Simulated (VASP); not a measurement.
# LaSe (Fm-3m) in VASP: a series of runs, part 2 of 2

VASP 6.6.1. Earlier steps stand in the parts before.

## (3) Single point, PBEsol

This run uses another cell than the first one, of 26.17 Å³/atom, 0.941 times its volume.

The input, INCAR:

```
PREC = Accurate ; ENCUT = 520
EDIFF = 1E-6 ; ISMEAR = 0
SIGMA = 0.05 ; LREAL = F
LASPH = T ; NELM = 60
ALGO = Normal ; ISIF = 2
LWAVE = F ; LCHARG = F
GGA = PS ; NBANDS = 16
```

The input, KPOINTS:

```
Automatic mesh
0
Gamma
  14 14 14
```

The input, POSCAR:

```
LaSe
1.0
    0.0000000000      2.9687783606      2.9687783606
    2.9687783606      0.0000000000      2.9687783606
    2.9687783606      2.9687783606      0.0000000000
La Se
1 1
Direct
    0.0000000000      0.0000000000      0.0000000000
    0.5000000000      0.5000000000      0.5000000000
```

Potentials or basis: VASP PAW PBE potentials, release 64 (La, Se).

Launch:

```
> cat potpaw_PBE.64/La/POTCAR potpaw_PBE.64/Se/POTCAR > POTCAR
> mpirun -np 1 vasp_std > vasp.out
```

OUTCAR:

```text
PREC = Accurate
   ENCUT = 520
   EDIFF = 1E-6
   ISMEAR = 0
   LREAL = F
   LASPH = T
   NELM = 60
   ISIF = 2
   GGA = PS

 ion  position               nearest neighbor table
   1  0.000  0.000  0.000-   2 2.97   2 2.97   2 2.97   2 2.97   2 2.97   2 2.97
   2  0.500  0.500  0.500-   1 2.97   1 2.97   1 2.97   1 2.97   1 2.97   1 2.97

  LATTYP: Found a face centered cubic cell.
 ALAT       =     5.9375567212

  Lattice vectors:

 A1 = (   0.0000000000,   2.9687783606,   2.9687783606)
 A2 = (   2.9687783606,   0.0000000000,   2.9687783606)
 A3 = (   2.9687783606,   2.9687783606,   0.0000000000)

Analysis of symmetry for initial positions (statically):
=====================================================================
 Subroutine PRICEL returns:
 Original cell was already a primitive cell.

 Routine SETGRP: Setting up the symmetry group for a
 face centered cubic supercell.

 Subroutine GETGRP returns: Found 48 space group operations
 (whereof 48 operations were pure point group operations)
 out of a pool of 48 trial point group operations.

The static configuration has the point symmetry O_h .

Analysis of symmetry for dynamics (positions and initial velocities):
=====================================================================
 Subroutine PRICEL returns:
 Original cell was already a primitive cell.

 Routine SETGRP: Setting up the symmetry group for a
 face centered cubic supercell.

 Subroutine GETGRP returns: Found 48 space group operations
 (whereof 48 operations were pure point group operations)
 out of a pool of 48 trial point group operations.

The dynamic configuration has the point symmetry O_h .

 Subroutine INISYM returns: Found 48 space group operations
 (whereof 48 operations are pure point group operations),
 and found     1 'primitive' translations

----------------------------------------------------------------------------------------

                                     Primitive cell

  volume of cell :      52.3315
[... 104 lines left out ...]
   ISMEAR =     0;   SIGMA  =   0.05  broadening in eV -4-tet -1-fermi 0-gaus
   EFERMI_NEDOS =   21; number of points for ismear=-14 and -15
   IALGO  =     38    algorithm
   IMIX   =      4    mixing-type and parameters
     AMIX     =   0.40;   BMIX     =  1.00
     AMIX_MAG =   1.60;   BMIX_MAG =  1.00
  volume/ion in A,a.u.               =      26.17       176.58
  Fermi-wavevector in a.u.,A,eV,Ry     =   1.125391  2.126680 17.231839  1.266504
  Thomas-Fermi vector in A             =   2.262068
   LORBIT       =      0    0 simple, 1 ext, 2 COOP (PROOUT), +10 PAW based schemes
   GGA     = PS    functional components
   LHFCALC =     F    Hartree Fock is set to
   AEXX    =    0.0000 exact exchange contribution
   IVDW    =     0    specifies the selected vdW correction
   LEPSILON=     F    determine dielectric tensor
   LRPA    =     F    only Hartree local field effects (RPA)
 non-spin polarized calculation
 Gauss-broadening in eV      SIGMA  =   0.05
  energy-cutoff  :      520.00
  volume of cell :       52.33
 maximum number of plane-waves:      1423
   NGX = 15   NGY = 15   NGZ = 15

 number of electron      16.9999999 magnetization

 Free energy of the ion-electron system (eV)
  ---------------------------------------------------
  ext. energy  EPLUGINS =         0.00000000
  ---------------------------------------------------
  free energy    TOTEN  =       -13.23045038 eV

  energy without entropy =      -13.22870274  energy(sigma->0) =      -13.22957656

 E-fermi :   8.4319     XC(G=0): -10.2921

 val. band max:        8.4174538224   @ k =   0.3571   0.1429   0.0714
 cond. band min:       8.4360307513   @ k =  -0.4286   0.2857   0.0714
 fundamental gap:      0.0185769290
 Fermi energy:         8.4318579732

 k-point     1 :       0.0000    0.0000    0.0000
  band No.  band energies     occupation
      1     -24.5714      2.00000
      2      -8.1554      2.00000
      3      -8.1554      2.00000
      4      -8.1554      2.00000
      5      -5.7742      2.00000
      6       5.5458      2.00000
[... 433 lines left out ...]
      3      -8.2439      2.00000
      4      -8.2250      2.00000
      5      -4.9257      2.00000
      6       3.5866      2.00000
[... 8 lines left out ...]
     15      10.6123      0.00000
     16      10.7586      0.00000

 [... further k-points ...]
[... 5 lines left out ...]
  --------------------------------------------------------------------------------------
  -------------------------------------------------------------------------------------
  Total        1.1375141      1.1375141      1.1375141      0.0000000     -0.0000000     -0.0000000
  in kB       34.8260359     34.8260359     34.8260359      0.0000000     -0.0000000     -0.0000000
  external PRESSURE =      34.8260359 kB  Pullay stress =       0.0000000 kB

 VOLUME and BASIS-vectors are now :
 -----------------------------------------------------------------------------
  energy-cutoff  :      520.00
  volume of cell :       52.33
      direct lattice vectors                 reciprocal lattice vectors
     0.000000000  2.968778361  2.968778361    -0.168419444  0.168419444  0.168419444
     2.968778361  0.000000000  2.968778361     0.168419444 -0.168419444  0.168419444
     2.968778361  2.968778361  0.000000000     0.168419444  0.168419444 -0.168419444

 POSITION                                       TOTAL-FORCE (eV/Angst)
 -----------------------------------------------------------------------------------
      0.00000      0.00000      0.00000        -0.000000     -0.000000     -0.000000
      2.96878      2.96878      2.96878         0.000000      0.000000      0.000000
 -----------------------------------------------------------------------------------
    total drift:                                0.000000     -0.000000     -0.000000

  FREE ENERGIE OF THE ION-ELECTRON SYSTEM (eV)
  ---------------------------------------------------
  free  energy   TOTEN  =       -13.2304503767 eV

  energy  without entropy=      -13.2287027400  energy(sigma->0) =      -13.22957656
```

Wall time 41 s (1 thread of Intel Xeon 6975P-C (Granite Rapids), shared host); peak memory 0.26 GiB.

What came out:

* Free energy: -13.2305 eV
* Pressure: 3.5 GPa
* Band gap on the k mesh: none (metal or under the smearing width)

Caveat: the PAW data sets were made with another functional, which shifts forces and pressure a little.

## (4) Single point, PBEsol

This run uses another cell than the first one, of 27.26 Å³/atom, 0.980 times its volume.

The input, INCAR:

```
SYSTEM = LaSe
PREC = Accurate
ENCUT = 520
EDIFF = 1E-7
ISMEAR = 0
SIGMA = 0.05
LREAL = .False.
LASPH = .True.
NELM = 60
ALGO = Normal
ISIF = 2
LWAVE = .False.
LCHARG = .True.
GGA = PS
LELF = .True.
LVHAR = .True.
NBANDS = 16
```

The input, KPOINTS:

```
Automatic mesh
0
Gamma
  12 12 12
  0 0 0
```

The input, POSCAR:

```
LaSe
1.0
    0.0000000000      3.0094516115      3.0094516115
    3.0094516115      0.0000000000      3.0094516115
    3.0094516115      3.0094516115      0.0000000000
La Se
1 1
Direct
    0.0000000000      0.0000000000      0.0000000000
    0.5000000000      0.5000000000      0.5000000000
```

Launch:

```
> cat potpaw_PBE.64/La/POTCAR potpaw_PBE.64/Se/POTCAR > POTCAR
> mpirun -np 1 vasp_std > vasp.out
```

It took 36 s on 1 thread of Intel Xeon 6975P-C (Granite Rapids), shared host; peak memory 0.23 GiB.

The run converged. Its results:

| Property | Result |
| --- | --- |
| Free energy | -13.2573 eV |
| Pressure | 0.0 GPa |
| Band gap on the k mesh | none (metal or under the smearing width) |

Levels at points of the mesh, in eV from the Fermi level:
```tsv
k point	band 4	band 5	band 6	band 7	band 8	band 9	band 10	band 11	band 12	band 13
(0.00, 0.00, 0.00)	-16.75	-14.17	-2.93	-2.93	-2.93	0.07	0.07	0.07	1.00	1.00
(0.50, 0.00, 0.00)	-16.79	-12.74	-5.70	-4.52	-4.52	1.03	1.47	1.47	1.79	1.79
(0.50, 0.50, 0.00)	-16.98	-14.01	-3.69	-3.10	-3.10	-1.87	1.62	1.63	1.74	1.74
```

Caveat: the PAW data sets were made with another functional, which shifts forces and pressure a little. Spin-orbit coupling is left out, which matters for the levels of La.

## (5) The runs side by side

```tsv
cell	k mesh	gap on the mesh (eV)	pressure (GPa)
Fm-3m, 27.82 Å³/atom	12 × 12 × 12	none	-1.5
Fm-3m, 26.17 Å³/atom	14 × 14 × 14	none	3.5
Fm-3m, 27.26 Å³/atom	12 × 12 × 12	none	0.0
```

Alike in all rows: task single point; level PBEsol; potentials or basis VASP PAW PBE potentials, release 64 (La, Se); no spin polarisation; cutoff (eV) 520; smearing gaussian 0.05 eV.

Every run on the cell as given and a fine mesh finds a metal.

Caveats: the PAW data sets were made with another functional, which shifts forces and pressure a little.

Total energies depend on the potentials used, so only differences within one code and one set of settings carry meaning.
